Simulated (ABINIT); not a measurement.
Here is an ABINIT 10.8.3 (patched build) calculation.

The input run.abi:

```
ndtset 2

pp_dirpath "./"
pseudos "Zr.GGA_PBE-JTH.xml, O.GGA_PBE-JTH.xml"

acell 3*1.0 Angstrom
rprim
     0.0000000000     2.5450727058     2.5450727058
     2.5450727058     0.0000000000     2.5450727058
     2.5450727058     2.5450727058     0.0000000000
ntypat 2
znucl 40 8
natom 3
typat 1 2 2
xred
     0.0000000000     0.0000000000     0.0000000000
     0.7500000000     0.7500000000     0.7500000000
     0.2500000000     0.2500000000     0.2500000000

ecut 23.0
pawecutdg 45.0

ixc 11

occopt 3
tsmear 0.05 eV

nstep 100

iomode 3
prtwf 0
prteig 0
prtebands 0
enunit 1
prtden1 1
prtvha1 1
prtvclmb1 1
prtpot1 1

kptopt1 1
ngkpt1 9 9 9
nshiftk1 1
shiftk1 0.0 0.0 0.0
nband1 16
tolvrs1 1.0e-9

iscf2 -2
getden2 1
nband2 20
nbdbuf2 2
tolwfr2 1.0e-12
kptopt2 -9
ndivsm2 8
prteig2 1
prtvol2 -3
kptbounds2
     0.0000000000     0.0000000000     0.0000000000
     0.5000000000     0.0000000000     0.5000000000
     0.5000000000     0.2500000000     0.7500000000
     0.3750000000     0.3750000000     0.7500000000
     0.0000000000     0.0000000000     0.0000000000
     0.5000000000     0.5000000000     0.5000000000
     0.6250000000     0.2500000000     0.6250000000
     0.5000000000     0.2500000000     0.7500000000
     0.5000000000     0.5000000000     0.5000000000
     0.3750000000     0.3750000000     0.7500000000
```

Potentials or basis: JTH PAW PBE v2.0.

Command:

```sh
$ abinit run.abi > log 2>&1
```

(1) Estimate the band gap on the k mesh.

(2) Predict the pressure.

(3) Predict the band gap along the path.

## Answers

(1) 3.40 eV, indirect (least direct gap 3.89 eV).

(2) 3.1 GPa.

(3) 3.35 eV, indirect (least direct gap 3.80 eV).

Run time: the PBE band structure behind this (3 atoms in its input) needed 60 s of wall time on one thread of Arm Neoverse V2. The host was shared, so the time is rough.
